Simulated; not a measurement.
TiPd:

```xyz
2
Lattice="2.8147 0.0000 0.0000 0.0000 2.8147 0.0000 0.0000 0.0000 3.8658" Properties=species:S:1:pos:R:3 pbc="T T T"
Pd    1.4074    1.4074    1.9329
Ti    0.0000    0.0000    0.0000
```

The cell comes from a database or a generator and needn't be the stable form of this composition.

Base run:

* Program: an electronic-structure code
* Functional: PBEsol
* Potentials or basis: all-electron PAW datasets made for the crystal
* Cutoff: 260 eV
* Density cutoff: 1040 eV
* k mesh: 9 × 9 × 7
* Occupations: fermi-dirac, width 0.05 eV
* Spin: no spin polarisation

Its results: pressure -4.0 GPa.

**Question.** The run is repeated on the same cell with these changes: potentials or basis from all-electron PAW datasets made for the crystal to all-electron LAPW, non-relativistic; cutoff from 260 eV to 254 eV; density cutoff from 1040 eV to 1015 eV. What comes out?

**Answer.** Pressure 1.5 GPa.

Caveats: relativity is left out, which matters for the heavier elements (some runs).

Not every run made on this cell is shown here.

Of two timed runs behind this (PBEsol band structure; inputs of 2 atoms), the shorter needed 11 s of wall time and the longer 17 s, on one thread of AMD EPYC 7R13 (Zen 3). The hosts were shared, so the times are rough. The program was a development build.
